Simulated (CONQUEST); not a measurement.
The system is CrSBr.

```
Br Cr S
1.0
     3.54046    0.00000    0.00000
     0.00000    4.75547    0.00000
     0.00000    0.00000    8.39404
Br Cr S
2 2 2
Direct
  0.50000 0.50000 0.33404
  0.00000 0.00000 0.66596
  0.00000 0.50000 0.12126
  0.50000 0.00000 0.87874
  0.00000 0.00000 0.07050
  0.50000 0.50000 0.92950
```

The cell is a database's computed one.

```yaml
Program: CONQUEST 1.3
Task: single point
Functional: PBEsol
Potentials_or_basis: PseudoDojo NC PBEsol, DZP, grid cutoff 150 Ha
k_mesh: 8 × 6 × 3
Occupations: fermi-dirac, width 0.05 eV
Spin: collinear spin, ferromagnetic start
Starting_moments: "[0.0, 0.0, 3.0, 3.0, 0.0, 0.0] μB"
```

On this cell: pressure -3.0 GPa; largest force 0.279 eV/Å; net moment 6.00 μB per cell; site moments Br -0.03; Cr +3.28; S -0.26 μB; band gap on the k mesh 0.19 eV, direct.

The same run follows on a disturbed copy (atoms moved at random, drawn with an rms of 0.05 Å):

```
Br Cr S
1.0
     3.54046    0.00000    0.00000
     0.00000    4.75547    0.00000
     0.00000    0.00000    8.39404
Br Cr S
2 2 2
Cartesian
  1.7993 2.4058 2.8428
  0.0138 4.7196 5.5638
  3.5167 2.3427 1.0873
  1.7040 4.6922 7.3498
  3.5053 4.7054 0.5997
  1.7857 2.3776 7.8207
```

**Question.** What changes?

**Answer.** The energy moves by +13.3 meV/atom; pressure -3.5 GPa; largest force 0.790 eV/Å; net moment 6.00 μB per cell; site moments Br -0.02, -0.03; Cr +3.31, +3.30; S -0.28 μB; band gap on the k mesh 0.15 eV, indirect (least direct gap 0.16 eV).

Forces on the atoms (eV/Å):
```
Br  -0.235 -0.068 -0.015
Br  -0.263 -0.013  0.175
Cr   0.355  0.053 -0.704
Cr   0.405  0.284  0.462
S   -0.037  0.237 -0.380
S   -0.249 -0.491  0.429
```

Stress tensor (GPa, compression positive):
```
-3.66  0.00  0.16
 0.00 -3.39  0.08
 0.16  0.08 -3.39
```

Caveats: moments can come out somewhat high in this basis; an odd mesh through Γ misses points on the zone boundary, where band edges often lie; the basis of atomic orbitals isn't converged, which shifts pressures, moduli and gaps; only a ferromagnetic start was run, and an antiferromagnetic order may lie lower in energy.

Time and hardware: of two timed runs behind this (PBEsol single point), the shorter needed 3.3 min of wall time and the longer 4 min, on one thread of AMD EPYC 7R13 (Zen 3). Launch command: `OMP_NUM_THREADS=1 Conquest`. The hosts were shared with other jobs, which can slow a run.
